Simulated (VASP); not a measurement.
# ZrSe2 in VASP: notebook, part 2 of 2

VASP 6.6.1. Earlier steps stand in the parts before.

## 6. Single point, PBE

This run uses another cell than the first one, of 75.35 Å³/atom, 1.199 times its volume.

File INCAR:

```
PREC     = Accurate       # precision mode
ENCUT    = 460            # plane-wave cutoff, eV
EDIFF    = 1E-7           # SCF threshold, eV
ISMEAR   = 0              # smearing method
SIGMA    = 0.05           # smearing width, eV
LREAL    = False          # projectors in reciprocal space
LASPH    = True           # aspherical terms in the spheres
NELM     = 120            # most SCF steps
ALGO     = Normal         # electronic algorithm
ISIF     = 2              # what is computed and relaxed
LWAVE    = False          # write WAVECAR
LCHARG   = False          # write CHGCAR
LDIPOL   = True         
IDIPOL   = 3            
DIPOL    = 0.5 0.5 0.500
GGA      = PE             # functional
NBANDS   = 23             # bands
LVHAR    = True         
LVACPOTAV= True
```

File KPOINTS:

```
regular mesh
0
Gamma
  9 9 1
```

File POSCAR:

```
ZrSe2
1.0
    3.7980000000      0.0000000000      0.0000000000
   -1.8990000000      3.2891644800      0.0000000000
    0.0000000000      0.0000000000     18.0960000000
Se Zr
2 1
Direct
    0.6666666667      0.3333333333      0.4144562334
    0.3333333333      0.6666666667      0.5855437666
    0.0000000000      0.0000000000      0.5000000000
```

Potentials or basis: VASP PAW PBE potentials, release 64 (Se, Zr_sv).

The run is started by

```console
$ cat potpaw_PBE.64/Se/POTCAR potpaw_PBE.64/Zr_sv/POTCAR > POTCAR
$ mpirun -np 1 vasp_std > vasp.out
```

OUTCAR:

```text
PREC = Accurate
   ENCUT = 460
   EDIFF = 1E-7
   ISMEAR = 0
   LREAL = False
   LASPH = True
   NELM = 120
   ISIF = 2
   GGA = PE

 Found     12 irreducible k-points:

 Following reciprocal coordinates:
            Coordinates               Weight
  0.000000  0.000000  0.000000      1.000000
  0.111111 -0.000000  0.000000      6.000000
  0.222222  0.000000  0.000000      6.000000
  0.333333  0.000000  0.000000      6.000000
  0.444444  0.000000  0.000000      6.000000
  0.111111  0.111111  0.000000      6.000000
   k-points           NKPTS =     12   k-points in BZ     NKDIM =     12   number of bands    NBANDS=     23
   number of dos      NEDOS =    301   number of ions     NIONS =      3
   total plane-waves  NPLWV = 100352
   dimension x,y,z NGX =    28 NGY =   28 NGZ =  128
   dimension x,y,z NGXF=    56 NGYF=   56 NGZF=  256
   ions per type =               2   1
   NGX,Y,Z   is equivalent  to a cutoff of  12.26, 12.26, 11.76 a.u.
   NGXF,Y,Z  is equivalent  to a cutoff of  24.51, 24.51, 23.52 a.u.
 SYSTEM =  unknown system
   PREC   = accura    normal or accurate (medium, high low for compatibility)
   ISTART =      0    job   : 0-new  1-cont  2-samecut
   ICHARG =      2    charge: 1-file 2-atom 10-const
   ISPIN  =      1    spin polarized calculation?
   LNONCOLLINEAR =      F non collinear calculations
   LSORBIT =      F    spin-orbit coupling
[... 61 lines left out ...]
 fundamental gap:      0.6078708633
 Fermi energy:        -1.9825976918

 k-point     1 :       0.0000    0.0000    0.0000
  band No.  band energies     occupation
      1     -51.6907      2.00000
      2     -29.7402      2.00000
      3     -29.6278      2.00000
      4     -29.6278      2.00000
      5     -15.2413      2.00000
      6     -14.2969      2.00000
[... 145 lines left out ...]
     22       5.4959      0.00000
     23       5.8327      0.00000

 [... further k-points ...]

------------------------ aborting loop because EDIFF is reached ----------------------------------------

  FORCE on cell =-STRESS in cart. coord.  units (eV):
  Direction    XX          YY          ZZ          XY          YZ          ZX
  --------------------------------------------------------------------------------------
  -------------------------------------------------------------------------------------
  Total        0.6842384      0.6842384      1.1067632      0.0000000      0.0000000      0.0000000
  in kB        4.8494768      4.8494768      7.8440827      0.0000000      0.0000000      0.0000000
  external PRESSURE =       5.8476788 kB  Pullay stress =       0.0000000 kB

 VOLUME and BASIS-vectors are now :
 -----------------------------------------------------------------------------
  energy-cutoff  :      460.00
  volume of cell :      226.06
      direct lattice vectors                 reciprocal lattice vectors
     3.798000000  0.000000000  0.000000000     0.263296472  0.152014289  0.000000000
    -1.899000000  3.289164480  0.000000000     0.000000000  0.304028578  0.000000000
     0.000000000  0.000000000 18.096000000     0.000000000  0.000000000  0.055260831

 POSITION                                       TOTAL-FORCE (eV/Angst)
 -----------------------------------------------------------------------------------
      1.89900      1.09639      7.50000        -0.000000      0.000000     -0.359981
     -0.00000      2.19278     10.59600         0.000000     -0.000000      0.359981
      0.00000      0.00000      9.04800         0.000000      0.000000      0.000000
 -----------------------------------------------------------------------------------
    total drift:                                0.000000     -0.000000      0.000000

  FREE ENERGIE OF THE ION-ELECTRON SYSTEM (eV)
  ---------------------------------------------------
  free  energy   TOTEN  =       -19.5796943030 eV

  energy  without entropy=      -19.5796943030  energy(sigma->0) =      -19.57969430

 vacuum level on the upper side and lower side of the slab         3.348         3.348
```

OSZICAR:

```text
N       E                     dE             d eps       ncg     rms          rms(c)
DAV:   1     0.155532295389E+03    0.15553E+03   -0.96208E+03   632   0.735E+02
DAV:   2    -0.512323857302E+01   -0.16066E+03   -0.15523E+03   737   0.192E+02
DAV:   3    -0.207486904698E+02   -0.15625E+02   -0.15525E+02   960   0.503E+01
[... 15 lines left out ...]
DAV:  19    -0.195796910864E+02   -0.11473E-04   -0.46533E-07   631   0.176E-03    0.666E-04
DAV:  20    -0.195796932814E+02   -0.21950E-05   -0.52701E-08   552   0.676E-04    0.309E-04
DAV:  21    -0.195796941343E+02   -0.85292E-06   -0.21831E-08   522   0.412E-04    0.119E-04
DAV:  22    -0.195796942817E+02   -0.14741E-06   -0.26228E-09   540   0.170E-04    0.980E-05
DAV:  23    -0.195796943030E+02   -0.21246E-07   -0.10722E-10   501   0.644E-05
   1 F= -.19579694E+02 E0= -.19579694E+02  d E =-.643415E-17
```

stdout:

```text
POSCAR found type information on POSCAR SeZr
 POSCAR found :  2 types and       3 ions
 scaLAPACK will be used
 LDA part: xc-table for (Slater+PW92), standard interpolation
 POSCAR, INCAR and KPOINTS ok, starting setup
 FFT: planning ... GRIDC
 FFT: planning ... GRID_SOFT
 FFT: planning ... GRID
 WAVECAR not read
 entering main loop
 -----------------------------------------------------------------------------
|                                                                             |
|           W    W    AA    RRRRR   N    N  II  N    N   GGGG   !!!           |
|           W    W   A  A   R    R  NN   N  II  NN   N  G    G  !!!           |
|           W    W  A    A  R    R  N N  N  II  N N  N  G       !!!           |
|           W WW W  AAAAAA  RRRRR   N  N N  II  N  N N  G  GGG   !            |
|           WW  WW  A    A  R   R   N   NN  II  N   NN  G    G                |
|           W    W  A    A  R    R  N    N  II  N    N   GGGG   !!!           |
|                                                                             |
|     Did not find any points to average over, which means that no vacuum     |
|     field-free region was found. Please increase the size of  your cell     |
|     in the dimension of the dipole correction to obtain accurate            |
|     workfunction values.                                                    |
|                                                                             |
 -----------------------------------------------------------------------------
```

The run converged, but some of its settings lie outside the range that counts as converged, so its numbers aren't taken as properties of the slab.

Results:

| Quantity | Value |
| --- | --- |
| Free energy | -19.5797 eV |
| Largest force | 0.360 eV/Å |
| Band gap on the k mesh | 0.61 eV, indirect (least direct gap 1.14 eV) |
| Ionisation potential of the upper face | 5.65 eV |
